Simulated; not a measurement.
Rb3SiF7, one structure, two calculations

Cell: a computed structure from the Materials Project (it need not be an observed phase), atoms as given.

Space group P4/mbm (No. 127); a = 7.8929, c = 5.7895 Å.

| site | Wyckoff | site symmetry | x | y | z |
| --- | --- | --- | --- | --- | --- |
| Rb1 | 4h | m.2m | 0.1935 | 0.6935 | 0.5000 |
| Rb5 | 2a | 4/m.. | 0.5000 | 0.5000 | 0.0000 |
| Si | 2d | m.mm | 0.0000 | 0.5000 | 0.0000 |
| F9 | 8k | ..m | 0.3929 | 0.8929 | 0.7911 |
| F17 | 2b | 4/m.. | 0.0000 | 0.0000 | 0.5000 |
| F19 | 4g | m.2m | 0.8479 | 0.3479 | 0.0000 |

One atom of each set is listed.

First run. Method: Kohn–Sham DFT, PBE, plane waves and PAW, scalar-relativistic, 420 eV cutoff, Γ-centred 3×3×4 k-points, Fermi–Dirac smearing 0.02 eV.

```csv
site,V_zz (10²¹ V/m²),η
Rb1,-0.98,0.79
Rb5,-2.67,0.00
Si,0.19,0.85
F9,11.46,0.07
F17,0.39,0.00
F19,10.78,0.02
```

Second run. The same atoms and settings, except that the functional is r2SCAN and the cutoff is 500 eV.

Problem. Given the first result, estimate the second.

Solution. 

```json
{"site": "Rb1", "V_zz": "-1.02", "η": "0.68", "change of V_zz": "-0.04"}
{"site": "Rb5", "V_zz": "-2.91", "η": "0.00", "change of V_zz": "-0.24"}
{"site": "Si", "V_zz": "0.19", "η": "0.82", "change of V_zz": "0.00"}
{"site": "F9", "V_zz": "11.47", "η": "0.07", "change of V_zz": "+0.01"}
{"site": "F17", "V_zz": "0.38", "η": "0.00", "change of V_zz": "-0.01"}
{"site": "F19", "V_zz": "10.88", "η": "0.02", "change of V_zz": "+0.10"}
```

The largest change of V_zz is on Rb5, from -2.67 to -2.91. In per cent, |V_zz| changes by +4 to +9 on Rb, 0 to +1 on F (all sites that start above 0.5).

Without spin–orbit coupling (the program notes it for Rb) the gradients can shift by some per cent, and by up to a factor of two, as the program warns.
For the first run: The largest force is 0.3 eV/Å, so the atoms aren't at the calculated equilibrium and relaxing them would move these values.

Of two timed runs behind this (inputs of 22 atoms), the shorter needed 29 s of wall time and the longer 66 s, on one thread of Intel Xeon Platinum 8488C (Sapphire Rapids). Launch command: `dft run input.yaml --threads 1 --pin off --max-ram 2560MiB --backend cpu --events-out ev --progress --plain --runs-dir out`. The hosts were shared, and the program was a development build.
